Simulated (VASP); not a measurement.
# LaH3 (Fm-3m) in VASP: notebook

Runs on LaH3. Level: LDA. Tasks: single point.

Program: VASP 6.6.1. These are calculated values, not measurements. Logs are shortened: lines on timing, memory, paths and dates and some standing lists are left out, and cuts for length are marked.

### 1 Starting point

The structure is cubic, space group Fm-3m (No. 225). The conventional cell has a = 5.573 Å, b = 5.573 Å, c = 5.573 Å, α = 90.00°, β = 90.00°, γ = 90.00°. Around La (site symmetry m-3m) lie 8 H at 2.41 Å. H (site symmetry -43m) has 4 La at 2.41 Å and 4 H at 2.41 Å as nearest neighbours. Around H (site symmetry m-3m) lie 8 H at 2.41 Å.

The cell comes from a database or a generator and needn't be the stable form of this composition.

### 2 Single point, LDA

File INCAR:

```
PREC = Accurate
ENCUT = 400
EDIFF = 1E-6
ISMEAR = 0
SIGMA = 0.05
LREAL = F
LASPH = T
NELM = 100
ALGO = Normal
ISIF = 2
LWAVE = F
LCHARG = F
GGA = CA
NBANDS = 15
ADDGRID = F
```

File KPOINTS:

```
regular mesh
0
Gamma
  4 4 4
```

File POSCAR:

```
LaH3
1.0
    0.0000000000      2.7864794500      2.7864794500
    2.7864794500      0.0000000000      2.7864794500
    2.7864794500      2.7864794500      0.0000000000
La H
1 3
Direct
    0.0000000000      0.0000000000      0.0000000000
    0.2500000000      0.2500000000      0.2500000000
    0.7500000000      0.7500000000      0.7500000000
    0.5000000000      0.5000000000      0.5000000000
```

Potentials or basis: VASP PAW LDA potentials, release 64 (La, H).

Launch:

```console
cat potpaw_LDA.64/La/POTCAR potpaw_LDA.64/H/POTCAR > POTCAR
mpirun -np 1 vasp_std > vasp.out
```

OUTCAR:

```text
PREC = Accurate
   ENCUT = 400
   EDIFF = 1E-6
   ISMEAR = 0
   LREAL = F
   LASPH = T
   NELM = 100
   ISIF = 2
   GGA = CA

 Found      8 irreducible k-points:

 Following reciprocal coordinates:
            Coordinates               Weight
  0.000000  0.000000  0.000000      1.000000
  0.250000  0.000000  0.000000      8.000000
  0.500000  0.000000  0.000000      4.000000
  0.250000  0.250000  0.000000      6.000000
  0.500000  0.250000  0.000000     24.000000
 -0.250000  0.250000  0.000000     12.000000
   k-points           NKPTS =      8   k-points in BZ     NKDIM =      8   number of bands    NBANDS=     15
   number of dos      NEDOS =    301   number of ions     NIONS =      4
   total plane-waves  NPLWV =  21952
   dimension x,y,z NGX =    28 NGY =   28 NGZ =   28
   dimension x,y,z NGXF=    56 NGYF=   56 NGZF=   56
   ions per type =               1   3
   NGX,Y,Z   is equivalent  to a cutoff of  11.81, 11.81, 11.81 a.u.
   NGXF,Y,Z  is equivalent  to a cutoff of  23.62, 23.62, 23.62 a.u.
 SYSTEM =  unknown system
   PREC   = accura    normal or accurate (medium, high low for compatibility)
   ISTART =      0    job   : 0-new  1-cont  2-samecut
   ICHARG =      2    charge: 1-file 2-atom 10-const
   ISPIN  =      1    spin polarized calculation?
   LNONCOLLINEAR =      F non collinear calculations
   LSORBIT =      F    spin-orbit coupling
   LASPH  =      T    aspherical Exc in radial PAW
   ENCUT  =  400.0 eV  29.40 Ry    5.42 a.u.   6.43  6.43  6.43*2*pi/ulx,y,z
   NELM   =    100;   NELMIN=  2; NELMDL= -5     # of ELM steps
   EDIFF  = 0.1E-05   stopping-criterion for ELM
   LREAL  =      F    real-space projection
   EDIFFG = 0.1E-04   stopping-criterion for IOM
   NSW    =      0    number of steps for IOM
   IBRION =     -1    ionic relax: 0-MD 1-quasi-New 2-CG
   NFREE  =      0    steps in history (QN), initial steepest desc. (CG)
   ISIF   =      2    stress and relaxation
   ISYM   =      2    0-nonsym 1-usesym 2-fastsym
   POTIM  = 0.5000    time-step for ionic-motion
   TEBEG  =    0.0;   TEEND  =   0.0 temperature during run
   PSTRESS=    0.0 pullay stress
   NELECT =      14.0000    total number of electrons
   NUPDOWN=      -1.0000    fix difference up-down
   EMIN   =  10.00;   EMAX   =-10.00  energy-range for DOS
   EFERMI =   0.00;   METHOD = LEGACY
   ISMEAR =     0;   SIGMA  =   0.05  broadening in eV -4-tet -1-fermi 0-gaus
   EFERMI_NEDOS =   21; number of points for ismear=-14 and -15
   IALGO  =     38    algorithm
   IMIX   =      4    mixing-type and parameters
     AMIX     =   0.40;   BMIX     =  1.00
     AMIX_MAG =   1.60;   BMIX_MAG =  1.00
  volume/ion in A,a.u.               =      10.82        73.00
  Fermi-wavevector in a.u.,A,eV,Ry     =   1.123876  2.123817 17.185477  1.263097
  Thomas-Fermi vector in A             =   2.260545
   LORBIT       =      0    0 simple, 1 ext, 2 COOP (PROOUT), +10 PAW based schemes
   GGA     = CA    functional components
   LHFCALC =     F    Hartree Fock is set to
   AEXX    =    0.0000 exact exchange contribution
   IVDW    =     0    specifies the selected vdW correction
   LEPSILON=     F    determine dielectric tensor
   LRPA    =     F    only Hartree local field effects (RPA)
 non-spin polarized calculation
 Gauss-broadening in eV      SIGMA  =   0.05
  energy-cutoff  :      400.00
  volume of cell :       43.27
 maximum number of plane-waves:       817
 NGX is ok and might be reduce to    28
   NGX = 13   NGY = 13   NGZ = 13

 number of electron      14.0000001 magnetization

 Free energy of the ion-electron system (eV)
  ---------------------------------------------------
  ext. energy  EPLUGINS =         0.00000000
  ---------------------------------------------------
  free energy    TOTEN  =       -18.52911806 eV

  energy without entropy =      -18.52729856  energy(sigma->0) =      -18.52820831

 E-fermi :   7.6230     XC(G=0): -10.2948

 val. band max:        6.2689697877   @ k =   0.2500   0.0000   0.0000
 cond. band min:       7.6636301214   @ k =   0.5000   0.0000   0.0000
 fundamental gap:      1.3946603337
 Fermi energy:         7.6229591306

 k-point     1 :       0.0000    0.0000    0.0000
  band No.  band energies     occupation
      1     -25.6415      2.00000
      2      -8.9239      2.00000
      3      -8.9239      2.00000
      4      -8.9239      2.00000
      5      -0.4528      2.00000
      6       4.6705      2.00000
      7       7.8270      0.00000
      8       7.8270      0.00000
      9       7.8270      0.00000
     10       8.1584      0.00000
     11       8.7067      0.00000
     12       8.7067      0.00000
     13       8.7067      0.00000
     14       9.2892      0.00000
     15       9.2892      0.00000

 k-point     2 :       0.2500    0.0000    0.0000
  band No.  band energies     occupation
      1     -25.5769      2.00000
      2      -9.5688      2.00000
      3      -8.9895      2.00000
      4      -8.9895      2.00000
      5       0.8121      2.00000
      6       3.5001      2.00000
      7       6.2690      2.00000
      8       7.9680      0.00000
      9       7.9680      0.00000
     10       8.6876      0.00000
     11       8.6876      0.00000
     12       9.0218      0.00000
     13       9.2509      0.00000
     14       9.2509      0.00000
     15       9.2965      0.00000

 k-point     3 :       0.5000    0.0000    0.0000
  band No.  band energies     occupation
      1     -25.5108      2.00000
      2     -10.1180      2.00000
      3      -9.0534      2.00000
      4      -9.0534      2.00000
      5       1.5639      2.00000
      6       3.6092      2.00000
      7       5.4752      2.00000
      8       7.6636      0.25000
      9       7.6636      0.25000
     10       8.7821      0.00000
     11       8.7821      0.00000
     12       9.1844      0.00000
     13       9.1844      0.00000
     14       9.1869      0.00000
     15       9.3038      0.00000

 k-point     4 :       0.2500    0.2500    0.0000
  band No.  band energies     occupation
      1     -25.5557      2.00000
      2      -9.5631      2.00000
      3      -9.1087      2.00000
      4      -9.1087      2.00000
      5       1.2354      2.00000
      6       2.9518      2.00000
      7       5.2901      2.00000
      8       8.4382      0.00000
      9       8.4382      0.00000
     10       8.9295      0.00000
     11       8.9497      0.00000
     12       8.9497      0.00000
     13       9.0193      0.00000
     14       9.4263      0.00000
     15       9.8739      0.00000

 k-point     5 :       0.5000    0.2500    0.0000
  band No.  band energies     occupation
      1     -25.4898      2.00000
      2      -9.9173      2.00000
      3      -9.3809      2.00000
      4      -9.1717      2.00000
      5       2.3230      2.00000
      6       2.9180      2.00000
      7       4.0485      2.00000
      8       8.4529      0.00000
      9       8.5810      0.00000
     10       8.8394      0.00000
     11       8.9705      0.00000
     12       9.1331      0.00000
     13       9.1333      0.00000
     14       9.2389      0.00000
     15       9.8271      0.00000

 k-point     6 :      -0.2500    0.2500    0.0000
  band No.  band energies     occupation
      1     -25.5115      2.00000
      2      -9.7968      2.00000
      3      -9.4130      2.00000
      4      -9.0550      2.00000
      5       2.2174      2.00000
      6       3.1801      2.00000
      7       4.1325      2.00000
      8       8.2975      0.00000
      9       8.5551      0.00000
     10       8.6848      0.00000
     11       8.9812      0.00000
     12       9.1256      0.00000
     13       9.1358      0.00000
     14       9.2047      0.00000
     15       9.6255      0.00000

 [... further k-points ...]

------------------------ aborting loop because EDIFF is reached ----------------------------------------

  FORCE on cell =-STRESS in cart. coord.  units (eV):
  Direction    XX          YY          ZZ          XY          YZ          ZX
  --------------------------------------------------------------------------------------
  -------------------------------------------------------------------------------------
  Total       -1.3389338     -1.3389338     -1.3389338     -0.0000000     -0.0000000     -0.0000000
  in kB      -49.5760774    -49.5760774    -49.5760774     -0.0000000     -0.0000000     -0.0000000
  external PRESSURE =     -49.5760774 kB  Pullay stress =       0.0000000 kB

 VOLUME and BASIS-vectors are now :
 -----------------------------------------------------------------------------
  energy-cutoff  :      400.00
  volume of cell :       43.27
      direct lattice vectors                 reciprocal lattice vectors
     0.000000000  2.786479450  2.786479450    -0.179437892  0.179437892  0.179437892
     2.786479450  0.000000000  2.786479450     0.179437892 -0.179437892  0.179437892
     2.786479450  2.786479450  0.000000000     0.179437892  0.179437892 -0.179437892

 POSITION                                       TOTAL-FORCE (eV/Angst)
 -----------------------------------------------------------------------------------
      0.00000      0.00000      0.00000         0.000000      0.000000      0.000000
      1.39324      1.39324      1.39324        -0.000000     -0.000000     -0.000000
      4.17972      4.17972      4.17972         0.000000      0.000000      0.000000
      2.78648      2.78648      2.78648         0.000000      0.000000      0.000000
 -----------------------------------------------------------------------------------
    total drift:                               -0.000000     -0.000000      0.000000

  FREE ENERGIE OF THE ION-ELECTRON SYSTEM (eV)
  ---------------------------------------------------
  free  energy   TOTEN  =       -18.5291180626 eV

  energy  without entropy=      -18.5272985572  energy(sigma->0) =      -18.52820831
```

Run time: 7.7 s. Hardware: 1 thread of Intel Xeon Platinum 8488C (Sapphire Rapids), shared host; peak memory 0.14 GiB.

These settings aren't checked as converged: the numbers below hold their error.

What came out:

```
Free energy            : -18.5291 eV
Pressure               : -5.0 GPa
Band gap on the k mesh : none (metal or under the smearing width)
```

Caveat: the k mesh is coarse (spacing up to 0.49 Å⁻¹), so the values aren't converged.

### 3 Single point, LDA

INCAR is that of step 2.

KPOINTS is that of step 2.

File POSCAR:

```
LaH3
1.0
    0.0000000000      2.7864794500      2.7864794500
    2.7864794500      0.0000000000      2.7864794500
    2.7864794500      2.7864794500      0.0000000000
La H
1 3
Direct
    0.0010720000     -0.0024160000     -0.0049440000
    0.2532360000      0.2274950000      0.2357170000
    0.7573300000      0.7385030000      0.7643790000
    0.4948670000      0.5128930000      0.4979460000
```

Potentials or basis: VASP PAW LDA potentials, release 64 (La, H).

Launch:

```console
cat potpaw_LDA.64/La/POTCAR potpaw_LDA.64/H/POTCAR > POTCAR
mpirun -np 1 vasp_std > vasp.out
```

It took 17 s on 1 thread of Intel Xeon Platinum 8488C (Sapphire Rapids), shared host; peak memory 0.15 GiB.

The run converged, but some of its settings lie outside the range that counts as converged, so its numbers aren't taken as properties of the crystal.

Results:

* Free energy: -18.5010 eV
* Pressure: -4.7 GPa
* Largest force: 0.339 eV/Å
* Band gap on the k mesh: none (metal or under the smearing width)

Caveat: the k mesh is coarse (spacing up to 0.49 Å⁻¹), so the values aren't converged.

### 4 For comparison

An earlier run on the cell as given: functional PBE; potentials or basis VASP PAW PBE potentials, release 64 (La, H); cutoff 520 eV; k mesh 8 × 8 × 8; occupations fermi-dirac, width 0.05 eV; no spin polarisation.

* Pressure: -0.4 GPa
* Band gap on the k mesh: none (metal or under the smearing width)
